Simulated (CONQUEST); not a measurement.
A run of CONQUEST 1.3:

Contents of Conquest_input:

```
IO.Title TaS2
IO.Coordinates coords.dat
IO.FractionalAtomicCoords T
IO.Iprint 2
IO.Iprint_init 1
General.NumberOfSpecies 2
General.PseudopotentialType hamann
AtomMove.TypeOfRun static
AtomMove.FullStress T
Grid.GridCutoff 120
DM.SolutionMethod diagon
Diag.MPMesh T
Diag.GammaCentred T
Diag.MPMeshX 8
Diag.MPMeshY 5
Diag.MPMeshZ 5
Diag.kT 0.00183747
minE.SCTolerance 1e-6
SC.MaxIters 100
IO.AtomChargeOutput T
%block ChemicalSpeciesLabel
1 180.950 Ta
2 32.070 S
%endblock
```

The input coords.dat:

```
    6.3305825175     0.0000000000     0.0000000000
    0.0000000000    10.9648905611     0.0000000000
    0.0000000000     0.0000000000    11.0737950903
6
  0.4982490000   0.5020610000   0.9978810000 1 T T T
  0.9982490000   0.0020610000   0.9978810000 1 T T T
  0.4991770000   0.8330120000   0.2514640000 2 T T T
  0.9991770000   0.3330120000   0.2514640000 2 T T T
  0.0021670000   0.6623290000   0.7541850000 2 T T T
  0.5021670000   0.1623290000   0.7541850000 2 T T T
```

Potentials or basis: PseudoDojo NC PBE, SZ, grid cutoff 120 Ha.

The run is started by

```sh
$ Conquest
```

Hardware: 1 thread of Intel(R) Xeon(R) Platinum 8559C (Emerald Rapids) (shared host).

Task: Estimate the wall time of this run.

Result: It took 19 s on 1 thread of Intel(R) Xeon(R) Platinum 8559C (Emerald Rapids), on a shared host, peak memory 0.39 GiB. Counts: scf iterations 8, k points 101, basis 36.
